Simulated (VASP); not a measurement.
# CaF₂, deformation potentials: which settings are enough?

CaF₂, Fm-3m (no. 225), 3 atoms in the cell. PBE, deformation potentials by finite strains; PAW potentials Ca_sv, F (PBE set). VASP 6.6.1.

Wanted: gap deformation potential per relative change of volume within 0.05 eV; valence deformation potential b within 0.03 eV.

Strains: hydrostatic, tetragonal.

The series start from Step (strain, or relative change of volume): 0.01; Cutoff ENCUT (eV): 520; Mesh of the SCF: 7x7x7; SCF threshold EDIFF (eV): 1e-8; PREC: Accurate. Each series keeps the choices made before it, and each single choice may use up half of a tolerance. Times cover all steps of a run.

## Step (strain, or relative change of volume)

| Step (strain, or relative change of volume) | Gap deformation potential per relative change of volume (eV) | Valence deformation potential b (eV) | Time (s) |
|---|---|---|---|
| 0.04 | -5.801 | -2.243 | 203 |
| 0.02 | -5.815 | -2.238 | 199 |
| 0.01 | -5.790 | -2.238 | 201 |
| 0.005 (reference) | -5.780 | -2.240 | 198 |

Chosen: 0.01, the loosest value from which every tighter one stays within half of the tolerance.

## Cutoff ENCUT (eV)

| Cutoff ENCUT (eV) | Gap deformation potential per relative change of volume (eV) | Valence deformation potential b (eV) | Time (s) |
|---|---|---|---|
| 280 | -7.535 | -1.581 | 164 |
| 340 | -6.400 | -2.750 | 167 |
| 400 | -5.965 | -2.187 | 185 |
| 520 | -5.790 | -2.238 | 201 |
| 640 (reference) | -5.810 | -2.233 | 205 |

Chosen: 520.

## Mesh of the SCF

| Mesh of the SCF | Gap deformation potential per relative change of volume (eV) | Valence deformation potential b (eV) | Time (s) |
|---|---|---|---|
| 3x3x3 | -5.790 | -2.237 | 147 |
| 4x4x4 | -5.790 | -2.237 | 158 |
| 5x5x5 | -5.785 | -2.238 | 166 |
| 7x7x7 | -5.790 | -2.238 | 201 |
| 10x10x10 (reference) | -5.785 | -2.238 | 289 |

Chosen: 3x3x3.

## SCF threshold EDIFF (eV)

| SCF threshold EDIFF (eV) | Gap deformation potential per relative change of volume (eV) | Valence deformation potential b (eV) | Time (s) |
|---|---|---|---|
| 0.0001 | -5.780 | -2.237 | 138 |
| 1e-5 | -5.835 | -2.237 | 140 |
| 1e-6 | -5.795 | -2.237 | 142 |
| 1e-8 (reference) | -5.790 | -2.237 | 147 |

Chosen: 1e-6.

## PREC

| PREC | Gap deformation potential per relative change of volume (eV) | Valence deformation potential b (eV) | Time (s) |
|---|---|---|---|
| Accurate | -5.795 | -2.237 | 142 |
| Normal | -5.795 | -2.237 | 136 |

Chosen: Accurate; no other choice that stays within half of the tolerance saves 30 % of the time.

## All choices together

| Input | Gap deformation potential per relative change of volume (eV) | Valence deformation potential b (eV) | Time (s) |
|---|---|---|---|
| default ENCUT, PREC, EDIFF and LASPH (naive) | -5.960 | -2.196 | 142 |
| chosen settings | -5.795 | -2.237 | 142 |
| reference settings throughout | -5.810 | -2.233 | 306 |

The tolerance is met.

## The input

INCAR.step1:
```
SYSTEM = CaF2
  PREC = Accurate
  ENCUT = 520
  EDIFF = 1E-8
  LREAL = .False.
  LASPH = .True.
  LWAVE = .False.
  LCHARG = .False.
  ALGO = Normal
  NELM = 100
  ISMEAR = 0
  SIGMA = 0.01
  EFERMI = MIDGAP
  GGA = PE
  IBRION = 2
  ISIF = 3
  NSW = 60
  EDIFFG = -0.001
```

INCAR.step2, as INCAR.step1 but for:
```
- IBRION = 2
- ISIF = 3
- NSW = 60
- EDIFFG = -0.001
+ ISYM = 0
+ NBANDS = 20
```

INCAR.step3, as INCAR.step2 but for:
```
- EDIFF = 1E-8
- ISYM = 0
- NBANDS = 20
+ EDIFF = 1E-6
+ IBRION = 2
+ ISIF = 2
+ NSW = 40
+ EDIFFG = -0.001
```

INCAR.step4, as INCAR.step3 but for:
```
- IBRION = 2
- ISIF = 2
- NSW = 40
- EDIFFG = -0.001
+ ICORELEVEL = 1
+ NBANDS = 20
```

KPOINTS.step1:
```
k-points
0
Gamma
  10 10 10
```

KPOINTS.step2:
```
k-points
0
Gamma
  8 8 8
```

KPOINTS.step3:
```
Automatic mesh
0
Gamma
  3 3 3
  0 0 0
```

KPOINTS_OPT:
```
Gamma, valence top, conduction bottom
5
Reciprocal
 0.0000000000  0.0000000000  0.0000000000 1
 0.5000000000  0.5000000000  0.0000000000 1
 0.0000000000  0.5000000000  0.5000000000 1
 0.5000000000  0.0000000000  0.5000000000 1
 0.0000000000  0.0000000000  0.0000000000 1
```

POSCAR.step1:
```
CaF2
1.0
    0.0000000000      2.7310000000      2.7310000000
    2.7310000000      0.0000000000      2.7310000000
    2.7310000000      2.7310000000      0.0000000000
Ca F
1 2
Direct
    0.0000000000      0.0000000000      0.0000000000
    0.7500000000      0.7500000000      0.7500000000
    0.2500000000      0.2500000000      0.2500000000
```

POSCAR.step2:
```
Ca F
 1.0000000000000000
    -0.0000000000000000    2.7570154478167184    2.7570154478167184
     2.7570154478167184   -0.0000000000000000    2.7570154478167184
     2.7570154478167184    2.7570154478167184    0.0000000000000000
 Ca  F
   1   2
Direct
  0.0000000000000000  0.0000000000000000 -0.0000000000000000
  0.7500000000000000  0.7500000000000000  0.7500000000000000
  0.2500000000000000  0.2500000000000000  0.2500000000000000
```

POSCAR.step3:
```
Ca F
 1.0000000000000000
    -0.0000000000000000    2.7478406960720427    2.7478406960720427
     2.7478406960720427   -0.0000000000000000    2.7478406960720427
     2.7478406960720427    2.7478406960720427    0.0000000000000000
 Ca  F
   1   2
Direct
  0.0000000000000000  0.0000000000000000 -0.0000000000000000
  0.7500000000000001  0.7500000000000001  0.7499999999999998
  0.2500000000000000  0.2500000000000000  0.2499999999999999
```

POSCAR.step4:
```
Ca F
   1.00000000000000
     0.0000000000000000    2.7478406960720427    2.7478406960720427
     2.7478406960720427    0.0000000000000000    2.7478406960720427
     2.7478406960720427    2.7478406960720427    0.0000000000000000
  Ca              F
     1     2
Direct
     0.0000000000000000    0.0000000000000000    0.0000000000000000
     0.7500000000000000    0.7500000000000000    0.7500000000000000
     0.2500000000000000    0.2500000000000000    0.2500000000000000
```

POSCAR.step5:
```
Ca F
 1.0000000000000000
    -0.0000000000000000    2.7662208330947338    2.7662208330947338
     2.7662208330947338   -0.0000000000000000    2.7662208330947338
     2.7662208330947338    2.7662208330947338    0.0000000000000000
 Ca  F
   1   2
Direct
  0.0000000000000000  0.0000000000000000 -0.0000000000000000
  0.7500000000000001  0.7500000000000001  0.7500000000000001
  0.2500000000000000  0.2500000000000000  0.2500000000000000
```

POSCAR.step6:
```
Ca F
   1.00000000000000
     0.0000000000000000    2.7662208330947338    2.7662208330947338
     2.7662208330947338    0.0000000000000000    2.7662208330947338
     2.7662208330947338    2.7662208330947338    0.0000000000000000
  Ca              F
     1     2
Direct
     0.0000000000000000    0.0000000000000000    0.0000000000000000
     0.7500000000000000    0.7500000000000000    0.7500000000000000
     0.2500000000000000    0.2500000000000000    0.2500000000000000
```

POSCAR.step7:
```
Ca F
 1.0000000000000000
     0.0000000000000000    2.7662054993094412    2.7386353448312732
     2.7662054993094412    0.0000000000000000    2.7386353448312732
     2.7662054993094412    2.7662054993094412    0.0000000000000000
 Ca  F
   1   2
Direct
  0.0000000000000000  0.0000000000000000 -0.0000000000000000
  0.7500000000000000  0.7500000000000000  0.7500000000000000
  0.2500000000000000  0.2500000000000000  0.2500000000000000
```

POSCAR.step8:
```
Ca F
   1.00000000000000
     0.0000000000000000    2.7662054993094412    2.7386353448312732
     2.7662054993094412    0.0000000000000000    2.7386353448312732
     2.7662054993094412    2.7662054993094412    0.0000000000000000
  Ca              F
     1     2
Direct
     0.0000000000000000    0.0000000000000000    0.0000000000000000
     0.7500000000000000    0.7500000000000000    0.7500000000000000
     0.2500000000000000    0.2500000000000000    0.2500000000000000
```

POSCAR.step9:
```
Ca F
 1.0000000000000000
     0.0000000000000000    2.7478253963239960    2.7753955508021630
     2.7478253963239960    0.0000000000000000    2.7753955508021630
     2.7478253963239960    2.7478253963239960    0.0000000000000000
 Ca  F
   1   2
Direct
  0.0000000000000000 -0.0000000000000000  0.0000000000000000
  0.7499999999999999  0.7500000000000002  0.7500000000000002
  0.2500000000000000  0.2500000000000000  0.2500000000000000
```

POSCAR.step10:
```
Ca F
   1.00000000000000
     0.0000000000000000    2.7478253963239960    2.7753955508021630
     2.7478253963239960    0.0000000000000000    2.7753955508021630
     2.7478253963239960    2.7478253963239960    0.0000000000000000
  Ca              F
     1     2
Direct
     0.0000000000000000    0.0000000000000000    0.0000000000000000
     0.7500000000000000    0.7500000000000000    0.7500000000000000
     0.2500000000000000    0.2500000000000000    0.2500000000000000
```

Commands (each step's output is kept before the next begins):
```
cat potpaw_PBE.64/Ca_sv/POTCAR potpaw_PBE.64/F/POTCAR > POTCAR
cp INCAR.step1 INCAR
cp KPOINTS.step1 KPOINTS
cp POSCAR.step1 POSCAR
mpirun -np 2 vasp_std > vasp.out
cp CONTCAR POSCAR
cp INCAR.step2 INCAR
cp KPOINTS.step2 KPOINTS
cp POSCAR.step2 POSCAR
mpirun -np 2 vasp_std > vasp.out
cp INCAR.step3 INCAR
cp KPOINTS.step3 KPOINTS
cp POSCAR.step3 POSCAR
mpirun -np 2 vasp_std > vasp.out
cp INCAR.step4 INCAR
cp POSCAR.step4 POSCAR
mpirun -np 2 vasp_std > vasp.out
cp INCAR.step3 INCAR
cp POSCAR.step5 POSCAR
mpirun -np 2 vasp_std > vasp.out
cp INCAR.step4 INCAR
cp POSCAR.step6 POSCAR
mpirun -np 2 vasp_std > vasp.out
cp INCAR.step3 INCAR
cp POSCAR.step7 POSCAR
mpirun -np 2 vasp_std > vasp.out
cp INCAR.step4 INCAR
cp POSCAR.step8 POSCAR
mpirun -np 2 vasp_std > vasp.out
cp INCAR.step3 INCAR
cp POSCAR.step9 POSCAR
mpirun -np 2 vasp_std > vasp.out
cp INCAR.step4 INCAR
cp POSCAR.step10 POSCAR
mpirun -np 2 vasp_std > vasp.out
```

Limits: Shifts of single edges take the deepest core levels as the reference, which a strain moves a little too.

The chosen input took VASP 6.6.1 142 s on 2 cores (AMD EPYC 9R45 (Zen 5)), a shared host.

## An input that fails: strain step below the numerical noise

It runs to its end, but against the unchanged starting input it is off by 1.710 eV in the gap deformation potential per relative change of volume, 2.655 eV in the valence deformation potential b.

Step (strain; for the hydrostatic kind the relative change of volume): 0.01 becomes 2e-5.

Changes against the starting input:
```
(POSCAR.step10)
-     0.0000000000000000    2.7478253963239960    2.7753955508021630
-     2.7478253963239960    0.0000000000000000    2.7753955508021630
-     2.7478253963239960    2.7478253963239960    0.0000000000000000
+     0.0000000000000000    2.7569970677137330    2.7570522080226896
+     2.7569970677137330    0.0000000000000000    2.7570522080226896
+     2.7569970677137330    2.7569970677137330    0.0000000000000000
(POSCAR.step3)
-    -0.0000000000000000    2.7478406960720427    2.7478406960720427
-     2.7478406960720427   -0.0000000000000000    2.7478406960720427
-     2.7478406960720427    2.7478406960720427    0.0000000000000000
+    -0.0000000000000000    2.7569970677750000    2.7569970677750000
+     2.7569970677750000   -0.0000000000000000    2.7569970677750000
+     2.7569970677750000    2.7569970677750000    0.0000000000000000
-  0.7500000000000001  0.7500000000000001  0.7499999999999998
-  0.2500000000000000  0.2500000000000000  0.2499999999999999
+  0.7500000000000000  0.7500000000000000  0.7500000000000000
+  0.2500000000000000  0.2500000000000000  0.2500000000000000
(POSCAR.step4)
-     0.0000000000000000    2.7478406960720427    2.7478406960720427
-     2.7478406960720427    0.0000000000000000    2.7478406960720427
-     2.7478406960720427    2.7478406960720427    0.0000000000000000
+     0.0000000000000000    2.7569970677750000    2.7569970677750000
+     2.7569970677750000    0.0000000000000000    2.7569970677750000
+     2.7569970677750000    2.7569970677750000    0.0000000000000000
(POSCAR.step5)
-    -0.0000000000000000    2.7662208330947338    2.7662208330947338
-     2.7662208330947338   -0.0000000000000000    2.7662208330947338
-     2.7662208330947338    2.7662208330947338    0.0000000000000000
+    -0.0000000000000000    2.7570338279809707    2.7570338279809707
+     2.7570338279809707   -0.0000000000000000    2.7570338279809707
+     2.7570338279809707    2.7570338279809707    0.0000000000000000
-  0.7500000000000001  0.7500000000000001  0.7500000000000001
-  0.2500000000000000  0.2500000000000000  0.2500000000000000
+  0.7500000000000002  0.7500000000000002  0.7499999999999999
+  0.2500000000000001  0.2500000000000001  0.2499999999999999
(POSCAR.step6)
-     0.0000000000000000    2.7662208330947338    2.7662208330947338
-     2.7662208330947338    0.0000000000000000    2.7662208330947338
-     2.7662208330947338    2.7662208330947338    0.0000000000000000
+     0.0000000000000000    2.7570338279809707    2.7570338279809707
+     2.7570338279809707    0.0000000000000000    2.7570338279809707
+     2.7570338279809707    2.7570338279809707    0.0000000000000000
(POSCAR.step7)
-     0.0000000000000000    2.7662054993094412    2.7386353448312732
-     2.7662054993094412    0.0000000000000000    2.7386353448312732
-     2.7662054993094412    2.7662054993094412    0.0000000000000000
+     0.0000000000000000    2.7570338279197038    2.7569786876107476
+     2.7570338279197038    0.0000000000000000    2.7569786876107476
+     2.7570338279197038    2.7570338279197038    0.0000000000000000
-  0.7500000000000000  0.7500000000000000  0.7500000000000000
+  0.7500000000000002  0.7500000000000002  0.7500000000000000
(POSCAR.step8)
-     0.0000000000000000    2.7662054993094412    2.7386353448312732
-     2.7662054993094412    0.0000000000000000    2.7386353448312732
-     2.7662054993094412    2.7662054993094412    0.0000000000000000
+     0.0000000000000000    2.7570338279197038    2.7569786876107476
+     2.7570338279197038    0.0000000000000000    2.7569786876107476
+     2.7570338279197038    2.7570338279197038    0.0000000000000000
(POSCAR.step9)
-     0.0000000000000000    2.7478253963239960    2.7753955508021630
-     2.7478253963239960    0.0000000000000000    2.7753955508021630
-     2.7478253963239960    2.7478253963239960    0.0000000000000000
+     0.0000000000000000    2.7569970677137330    2.7570522080226896
+     2.7569970677137330    0.0000000000000000    2.7570522080226896
+     2.7569970677137330    2.7569970677137330    0.0000000000000000
-  0.7499999999999999  0.7500000000000002  0.7500000000000002
+  0.7500000000000001  0.7500000000000000  0.7499999999999998
```
